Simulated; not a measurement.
**SiH₈N₂F₆ and a variant**

Base: a structure deposited in the COD, its atoms then relaxed with PBE in this cell.

```yaml
crystal:
  lattice:
    - [5.89550, 0.00000, 0.00000]
    - [-2.94775, 5.10565, 0.00000]
    - [0.00000, 0.00000, 9.59900]
  atoms:
    - { symbol: Si, position: [0.33333, 0.66667, 0.24360] }
    - { symbol: Si, position: [0.66667, 0.33333, 0.74360] }
    - { symbol: H, position: [0.57151, 0.14302, 0.40340] }
    - { symbol: H, position: [0.42849, 0.57151, 0.90340] }
    - { symbol: H, position: [0.85698, 0.42849, 0.40340] }
    - { symbol: H, position: [0.42849, 0.85698, 0.90340] }
    - { symbol: H, position: [0.57151, 0.42849, 0.40340] }
    - { symbol: H, position: [0.14302, 0.57151, 0.90340] }
    - { symbol: H, position: [0.80934, 0.90467, 0.55411] }
    - { symbol: H, position: [0.90467, 0.80934, 0.05411] }
    - { symbol: H, position: [0.09533, 0.90467, 0.55411] }
    - { symbol: H, position: [0.19066, 0.09533, 0.05411] }
    - { symbol: H, position: [0.09533, 0.19066, 0.55411] }
    - { symbol: H, position: [0.90467, 0.09533, 0.05411] }
    - { symbol: H, position: [0.66667, 0.33333, 0.26123] }
    - { symbol: H, position: [0.33333, 0.66667, 0.76123] }
    - { symbol: H, position: [0.00000, 0.00000, 0.69619] }
    - { symbol: H, position: [0.00000, 0.00000, 0.19619] }
    - { symbol: N, position: [0.66667, 0.33333, 0.36826] }
    - { symbol: N, position: [0.33333, 0.66667, 0.86826] }
    - { symbol: N, position: [0.00000, 0.00000, 0.58906] }
    - { symbol: N, position: [0.00000, 0.00000, 0.08906] }
    - { symbol: F, position: [0.05833, 0.52917, 0.14085] }
    - { symbol: F, position: [0.52917, 0.05833, 0.64085] }
    - { symbol: F, position: [0.47083, 0.52917, 0.14085] }
    - { symbol: F, position: [0.94167, 0.47083, 0.64085] }
    - { symbol: F, position: [0.47083, 0.94167, 0.14085] }
    - { symbol: F, position: [0.52917, 0.47083, 0.64085] }
    - { symbol: F, position: [0.19555, 0.39110, 0.34778] }
    - { symbol: F, position: [0.80445, 0.19555, 0.84778] }
    - { symbol: F, position: [0.60890, 0.80445, 0.34778] }
    - { symbol: F, position: [0.80445, 0.60890, 0.84778] }
    - { symbol: F, position: [0.19555, 0.80445, 0.34778] }
    - { symbol: F, position: [0.39110, 0.19555, 0.84778] }
```

Atom numbers follow the list; atoms alike are taken as one site, whose name carries the number of the first.

Method: Kohn–Sham DFT, PBE, plane waves and PAW, scalar-relativistic, 420 eV cutoff, Γ-centred 4×4×3 k-points, Fermi–Dirac smearing 0.02 eV.

(1) Variant: atom 9 (H) moved by 0.10 Å along (0.000, 0.000, 0.100) Å. What happens to the gradients (10²¹ V/m²)?

## Answers

(1) 

```csv
site,atoms,V_zz base,η base,V_zz variant,η variant
Si1,1,-0.012,0.00,-0.041,0.29
H9,9,3.08,0.01,3.74,0.00
H11,"11, 13",3.08,0.01,3.08,0.02
H17,17,3.15,0.00,3.15,0.00
N20,20,0.092,0.00,0.10,0.03
N21,21,0.14,0.00,-0.51,0.94
N22,22,0.14,0.00,0.13,0.02
F24,"24, 28",11.84,0.01,11.80,0.01
F25,"25, 27",11.84,0.01,11.82,0.01
F26,26,11.84,0.01,11.84,0.00
F29,"29, 33",11.86,0.09,11.85,0.09
F30,"30, 32",11.86,0.09,11.85,0.09
F31,31,11.86,0.09,11.79,0.10
F34,34,11.86,0.09,11.89,0.10
```

The largest change of V_zz along a kept axis is on H9, from 3.08 to 3.74. In per cent, |V_zz| changes by 0 to +21 on H, -1 to 0 on F (all sites that start above 0.5). On N21, Si1 the largest principal value lies along another axis in the second run, so the two V_zz can't be compared directly. The table leaves out 9 of the 23 sites, with |V_zz| up to 11.84; their tensors move by 0.02 at most along any direction. The statements above cover all sites. The number of symmetry-distinct sites goes from 9 to 26.

The lattice is static: at room temperature ammonium may turn and average the couplings of its hydrogen.
For the variant: The atoms aren't relaxed after the move (largest force 1.3 eV/Å).

Of two timed runs behind this (inputs of 34 atoms), the shorter took 52 s of wall time and the longer 86 s, on one thread of Intel Xeon Platinum 8488C (Sapphire Rapids). Launch command: `dft run input.yaml --threads 1 --pin off --max-ram 3072MiB --backend cpu --events-out ev --progress --plain --runs-dir out`. The hosts were shared with other jobs. The program was a development build.
